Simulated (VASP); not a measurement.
# CsI (Fm-3m) in VASP: notebook

One crystal, CsI, is run at these levels: PBEsol; tasks: single point.

Program: VASP 6.6.1. These are calculated values, not measurements. Logs are shortened: lines on timing, memory, paths and dates and some standing lists are left out, and cuts for length are marked.

### Step 1. The structure

It takes space group Fm-3m (No. 225, cubic). The conventional cell has a = 7.810 Å, b = 7.810 Å, c = 7.810 Å, α = 90.00°, β = 90.00°, γ = 90.00°. Cs (site symmetry m-3m) has 6 I at 3.91 Å as nearest neighbours. Around I (site symmetry m-3m) lie 6 Cs at 3.91 Å.

The cell comes from a database or a generator and needn't be the stable form of this composition.

### Step 2. Single point, PBEsol

File INCAR:

```
PREC     = Accurate       # precision mode
ENCUT    = 220            # plane-wave cutoff, eV
EDIFF    = 1E-6           # SCF threshold, eV
ISMEAR   = 0              # smearing method
SIGMA    = 0.05           # smearing width, eV
LREAL    = F              # projectors in reciprocal space
LASPH    = T              # aspherical terms in the spheres
NELM     = 100            # most SCF steps
ALGO     = Normal         # electronic algorithm
ISIF     = 2              # what is computed and relaxed
LWAVE    = F              # write WAVECAR
LCHARG   = F              # write CHGCAR
GGA      = PS             # functional
ADDGRID  = F
```

File KPOINTS:

```
regular mesh
0
Gamma
  2 2 2
```

File POSCAR:

```
CsI
1.0
    0.0000000000      3.9050812520      3.9050812520
    3.9050812520      0.0000000000      3.9050812520
    3.9050812520      3.9050812520      0.0000000000
Cs I
1 1
Direct
    0.0068730000      0.0052240000      0.0037130000
    0.4739350000      0.5114000000      0.5078310000
```

Potentials or basis: VASP PAW PBE potentials, release 64 (Cs_sv, I).

Started as:

```bash
$ cat potpaw_PBE.64/Cs_sv/POTCAR potpaw_PBE.64/I/POTCAR > POTCAR
$ mpirun -np 1 vasp_std > vasp.out
```

OUTCAR:

```text
PREC = Accurate
   ENCUT = 220
   EDIFF = 1E-6
   ISMEAR = 0
   LREAL = F
   LASPH = T
   NELM = 100
   ISIF = 2
   GGA = PS

 Found      8 irreducible k-points:

 Following reciprocal coordinates:
            Coordinates               Weight
  0.000000  0.000000  0.000000      1.000000
  0.500000  0.000000  0.000000      1.000000
  0.000000  0.500000  0.000000      1.000000
  0.000000  0.000000  0.500000      1.000000
  0.500000  0.500000  0.500000      1.000000
  0.500000  0.500000  0.000000      1.000000
   k-points           NKPTS =      8   k-points in BZ     NKDIM =      8   number of bands    NBANDS=     12
   number of dos      NEDOS =    301   number of ions     NIONS =      2
   total plane-waves  NPLWV =  21952
   dimension x,y,z NGX =    28 NGY =   28 NGZ =   28
   dimension x,y,z NGXF=    56 NGYF=   56 NGZF=   56
   ions per type =               1   1
   NGX,Y,Z   is equivalent  to a cutoff of   8.43,  8.43,  8.43 a.u.
   NGXF,Y,Z  is equivalent  to a cutoff of  16.86, 16.86, 16.86 a.u.
 SYSTEM =  unknown system
   PREC   = accura    normal or accurate (medium, high low for compatibility)
   ISTART =      0    job   : 0-new  1-cont  2-samecut
   ICHARG =      2    charge: 1-file 2-atom 10-const
   ISPIN  =      1    spin polarized calculation?
   LNONCOLLINEAR =      F non collinear calculations
   LSORBIT =      F    spin-orbit coupling
   LASPH  =      T    aspherical Exc in radial PAW
   ENCUT  =  220.0 eV  16.17 Ry    4.02 a.u.   6.68  6.68  6.68*2*pi/ulx,y,z
   NELM   =    100;   NELMIN=  2; NELMDL= -5     # of ELM steps
   EDIFF  = 0.1E-05   stopping-criterion for ELM
   LREAL  =      F    real-space projection
   EDIFFG = 0.1E-04   stopping-criterion for IOM
   NSW    =      0    number of steps for IOM
   IBRION =     -1    ionic relax: 0-MD 1-quasi-New 2-CG
   NFREE  =      0    steps in history (QN), initial steepest desc. (CG)
   ISIF   =      2    stress and relaxation
   ISYM   =      2    0-nonsym 1-usesym 2-fastsym
   POTIM  = 0.5000    time-step for ionic-motion
   TEBEG  =    0.0;   TEEND  =   0.0 temperature during run
   PSTRESS=    0.0 pullay stress
   NELECT =      16.0000    total number of electrons
   NUPDOWN=      -1.0000    fix difference up-down
   EMIN   =  10.00;   EMAX   =-10.00  energy-range for DOS
   EFERMI =   0.00;   METHOD = LEGACY
   ISMEAR =     0;   SIGMA  =   0.05  broadening in eV -4-tet -1-fermi 0-gaus
   EFERMI_NEDOS =   21; number of points for ismear=-14 and -15
   IALGO  =     38    algorithm
   IMIX   =      4    mixing-type and parameters
     AMIX     =   0.40;   BMIX     =  1.00
     AMIX_MAG =   1.60;   BMIX_MAG =  1.00
  volume/ion in A,a.u.               =      59.55       401.87
  Fermi-wavevector in a.u.,A,eV,Ry     =   0.838445  1.584432  9.564767  0.702991
  Thomas-Fermi vector in A             =   1.952501
   LORBIT       =      0    0 simple, 1 ext, 2 COOP (PROOUT), +10 PAW based schemes
   GGA     = PS    functional components
   LHFCALC =     F    Hartree Fock is set to
   AEXX    =    0.0000 exact exchange contribution
   IVDW    =     0    specifies the selected vdW correction
   LEPSILON=     F    determine dielectric tensor
   LRPA    =     F    only Hartree local field effects (RPA)
 non-spin polarized calculation
 Gauss-broadening in eV      SIGMA  =   0.05
  energy-cutoff  :      220.00
  volume of cell :      119.10
 maximum number of plane-waves:       894
 NGX is ok and might be reduce to    28
   NGX = 13   NGY = 13   NGZ = 13

 number of electron      15.9999997 magnetization

 Free energy of the ion-electron system (eV)
  ---------------------------------------------------
  ext. energy  EPLUGINS =         0.00000000
  ---------------------------------------------------
  free energy    TOTEN  =        -5.69702115 eV

  energy without entropy =       -5.69702115  energy(sigma->0) =       -5.69702115

 E-fermi :  -0.5504     XC(G=0):  -6.8505

 val. band max:       -0.8140454182   @ k =   0.0000   0.0000   0.0000
 cond. band min:       2.9548520669   @ k =   0.0000   0.0000   0.0000
 fundamental gap:      3.7688974851
 Fermi energy:        -0.5504014782

 k-point     1 :       0.0000    0.0000    0.0000
  band No.  band energies     occupation
      1     -20.8001      2.00000
      2     -11.0160      2.00000
      3      -7.5848      2.00000
      4      -7.5827      2.00000
      5      -7.5812      2.00000
      6      -0.8152      2.00000
      7      -0.8143      2.00000
      8      -0.8140      2.00000
      9       2.9549      0.00000
     10       4.7749      0.00000
     11       4.7881      0.00000
     12       4.8060      0.00000

 k-point     2 :       0.5000    0.0000    0.0000
  band No.  band energies     occupation
      1     -20.7926      2.00000
      2     -11.0544      2.00000
      3      -7.5886      2.00000
      4      -7.5869      2.00000
      5      -7.5414      2.00000
      6      -1.6016      2.00000
      7      -1.1479      2.00000
      8      -1.1473      2.00000
      9       4.9279      0.00000
     10       5.4760      0.00000
     11       6.4534      0.00000
     12       6.4737      0.00000

 k-point     3 :       0.0000    0.5000    0.0000
  band No.  band energies     occupation
      1     -20.7925      2.00000
      2     -11.0568      2.00000
      3      -7.5893      2.00000
      4      -7.5875      2.00000
      5      -7.5381      2.00000
      6      -1.6007      2.00000
      7      -1.1427      2.00000
      8      -1.1367      2.00000
      9       4.9218      0.00000
     10       5.4310      0.00000
     11       6.4388      0.00000
     12       6.4562      0.00000

 k-point     4 :       0.0000    0.0000    0.5000
  band No.  band energies     occupation
      1     -20.7925      2.00000
      2     -11.0569      2.00000
      3      -7.5893      2.00000
      4      -7.5875      2.00000
      5      -7.5381      2.00000
      6      -1.6007      2.00000
      7      -1.1426      2.00000
      8      -1.1364      2.00000
      9       4.9218      0.00000
     10       5.4301      0.00000
     11       6.4395      0.00000
     12       6.4549      0.00000

 k-point     5 :       0.5000    0.5000    0.5000
  band No.  band energies     occupation
      1     -20.7925      2.00000
      2     -11.0557      2.00000
      3      -7.5889      2.00000
      4      -7.5873      2.00000
      5      -7.5396      2.00000
      6      -1.6011      2.00000
      7      -1.1449      2.00000
      8      -1.1416      2.00000
      9       4.9242      0.00000
     10       5.4518      0.00000
     11       6.4374      0.00000
     12       6.4721      0.00000

 k-point     6 :       0.5000    0.5000    0.0000
  band No.  band energies     occupation
      1     -20.7905      2.00000
      2     -10.9875      2.00000
      3      -7.7426      2.00000
      4      -7.6482      2.00000
      5      -7.6458      2.00000
      6      -1.1100      2.00000
      7      -0.9152      2.00000
      8      -0.9084      2.00000
      9       3.5952      0.00000
     10       4.9401      0.00000
     11       6.1038      0.00000
     12       6.3496      0.00000

 [... further k-points ...]
[... 5 lines left out ...]
  --------------------------------------------------------------------------------------
  -------------------------------------------------------------------------------------
  Total       -0.3159418     -0.2475626     -0.2585402      0.0033535     -0.0081486      0.0029563
  in kB       -4.2500840     -3.3302393     -3.4779107      0.0451122     -0.1096152      0.0397684
  external PRESSURE =      -3.6860780 kB  Pullay stress =       0.0000000 kB

 VOLUME and BASIS-vectors are now :
 -----------------------------------------------------------------------------
  energy-cutoff  :      220.00
  volume of cell :      119.10
      direct lattice vectors                 reciprocal lattice vectors
     0.000000000  3.905081252  3.905081252    -0.128038309  0.128038309  0.128038309
     3.905081252  0.000000000  3.905081252     0.128038309 -0.128038309  0.128038309
     3.905081252  3.905081252  0.000000000     0.128038309  0.128038309 -0.128038309

 POSITION                                       TOTAL-FORCE (eV/Angst)
 -----------------------------------------------------------------------------------
      0.03490      0.04134      0.04724         0.020227     -0.060192     -0.055579
      3.98018      3.83388      3.84781        -0.020227      0.060192      0.055579
 -----------------------------------------------------------------------------------
    total drift:                                0.000144     -0.000188     -0.000172

  FREE ENERGIE OF THE ION-ELECTRON SYSTEM (eV)
  ---------------------------------------------------
  free  energy   TOTEN  =        -5.6970211464 eV

  energy  without entropy=       -5.6970211464  energy(sigma->0) =       -5.69702115
```

Wall time 3.1 s (1 thread of Intel Xeon 6975P-C (Granite Rapids), shared host); peak memory 0.14 GiB.

These settings aren't checked as converged: the numbers below hold their error.

Results:

| Property | Result |
| --- | --- |
| Free energy | -5.6970 eV |
| Largest force | 0.084 eV/Å |
| Band gap on the k mesh | 3.77 eV, direct |

Caveat: the k mesh is coarse (spacing up to 0.70 Å⁻¹), so the values aren't converged; the cutoff is under 1.25 times the usual one of these potentials, so pressure, stress and relaxed cells hold a basis-set (Pulay) error; the PAW data sets were made with another functional, which shifts forces and pressure a little; spin-orbit coupling is left out, which moves the levels of the heavy elements.

### Step 3. Single point, PBEsol

INCAR: that of step 2 with these lines changed.

```diff
@@ -1,3 +1,3 @@
 PREC     = Accurate       # precision mode
-ENCUT    = 220            # plane-wave cutoff, eV
+ENCUT    = 340            # plane-wave cutoff, eV
 EDIFF    = 1E-6           # SCF threshold, eV
```

KPOINTS is that of step 2.

File POSCAR:

```
CsI
1.0
    0.0000000000      3.9050812520      3.9050812520
    3.9050812520      0.0000000000      3.9050812520
    3.9050812520      3.9050812520      0.0000000000
Cs I
1 1
Direct
    0.0000000000      0.0000000000      0.0000000000
    0.5000000000      0.5000000000      0.5000000000
```

Potentials or basis: VASP PAW PBE potentials, release 64 (Cs_sv, I).

Started as:

```bash
$ cat potpaw_PBE.64/Cs_sv/POTCAR potpaw_PBE.64/I/POTCAR > POTCAR
$ mpirun -np 1 vasp_std > vasp.out
```

It took 3.6 s on 1 thread of Intel Xeon 6975P-C (Granite Rapids), shared host; peak memory 0.18 GiB.

These settings aren't checked as converged: the numbers below hold their error.

What came out:

```
Free energy            : -5.7033 eV
Pressure               : -0.4 GPa
Band gap on the k mesh : 3.76 eV, direct
```

Caveat: the k mesh is coarse (spacing up to 0.70 Å⁻¹), so the values aren't converged; the PAW data sets were made with another functional, which shifts forces and pressure a little; spin-orbit coupling is left out, which moves the levels of the heavy elements.

### Step 4. Single point, PBEsol

INCAR is that of step 3.

KPOINTS is that of step 3.

File POSCAR:

```
CsI
1.0
    0.0000000000      3.9050812520      3.9050812520
    3.9050812520      0.0000000000      3.9050812520
    3.9050812520      3.9050812520      0.0000000000
Cs I
1 1
Direct
    0.0068730000      0.0052240000      0.0037130000
    0.4739350000      0.5114000000      0.5078310000
```

Started as:

```bash
$ cat potpaw_PBE.64/Cs_sv/POTCAR potpaw_PBE.64/I/POTCAR > POTCAR
$ mpirun -np 1 vasp_std > vasp.out
```

Wall time 4.7 s (1 thread of Intel Xeon 6975P-C (Granite Rapids), shared host); peak memory 0.19 GiB.

These settings aren't checked as converged: the numbers below hold their error.

Results:

- Free energy: -5.6967 eV
- Pressure: -0.3 GPa
- Largest force: 0.084 eV/Å
- Band gap on the k mesh: 3.77 eV, direct

Caveat: the k mesh is coarse (spacing up to 0.70 Å⁻¹), so the values aren't converged; the PAW data sets were made with another functional, which shifts forces and pressure a little; spin-orbit coupling is left out, which moves the levels of the heavy elements.

### Step 5. Single point, PBEsol

INCAR: that of step 4 with these lines changed.

```diff
@@ -1,3 +1,3 @@
 PREC     = Accurate       # precision mode
-ENCUT    = 340            # plane-wave cutoff, eV
+ENCUT    = 400            # plane-wave cutoff, eV
 EDIFF    = 1E-6           # SCF threshold, eV
```

KPOINTS is that of step 4.

File POSCAR:

```
CsI
1.0
    0.0000000000      3.9050812520      3.9050812520
    3.9050812520      0.0000000000      3.9050812520
    3.9050812520      3.9050812520      0.0000000000
Cs I
1 1
Direct
    0.0000000000      0.0000000000      0.0000000000
    0.5000000000      0.5000000000      0.5000000000
```

Started as:

```bash
$ cat potpaw_PBE.64/Cs_sv/POTCAR potpaw_PBE.64/I/POTCAR > POTCAR
$ mpirun -np 1 vasp_std > vasp.out
```

It took 3.5 s on 1 thread of Intel Xeon 6975P-C (Granite Rapids), shared host; peak memory 0.19 GiB.

The run converged, but some of its settings lie outside the range that counts as converged, so its numbers aren't taken as properties of the crystal.

Results:

```
Free energy            : -5.7034 eV
Pressure               : -0.3 GPa
Band gap on the k mesh : 3.76 eV, direct
```

Caveat: the k mesh is coarse (spacing up to 0.70 Å⁻¹), so the values aren't converged; the PAW data sets were made with another functional, which shifts forces and pressure a little; spin-orbit coupling is left out, which moves the levels of the heavy elements.

### Step 6. Single point, PBEsol

INCAR is that of step 5.

KPOINTS is that of step 5.

File POSCAR:

```
CsI
1.0
    0.0000000000      3.9050812520      3.9050812520
    3.9050812520      0.0000000000      3.9050812520
    3.9050812520      3.9050812520      0.0000000000
Cs I
1 1
Direct
    0.0068730000      0.0052240000      0.0037130000
    0.4739350000      0.5114000000      0.5078310000
```

Potentials or basis: VASP PAW PBE potentials, release 64 (Cs_sv, I).

Started as:

```bash
$ cat potpaw_PBE.64/Cs_sv/POTCAR potpaw_PBE.64/I/POTCAR > POTCAR
$ mpirun -np 1 vasp_std > vasp.out
```

Wall time 4.9 s (1 thread of Intel Xeon 6975P-C (Granite Rapids), shared host); peak memory 0.19 GiB.

These settings aren't checked as converged: the numbers below hold their error.

What came out:

```yaml
Free_energy: -5.6968 eV
Pressure: -0.3 GPa
Largest_force: 0.084 eV/Å
Band_gap_on_the_k_mesh: 3.77 eV, direct
```

Caveat: the k mesh is coarse (spacing up to 0.70 Å⁻¹), so the values aren't converged; the PAW data sets were made with another functional, which shifts forces and pressure a little; spin-orbit coupling is left out, which moves the levels of the heavy elements.

### Step 7. The reference run

An earlier run on the cell as given: functional PBE; potentials or basis VASP PAW PBE potentials, release 64 (Cs_sv, I); cutoff 520 eV; k mesh 6 × 6 × 6; occupations fermi-dirac, width 0.05 eV; no spin polarisation.

* Pressure: 0.2 GPa
* Band gap on the k mesh: 3.90 eV, direct
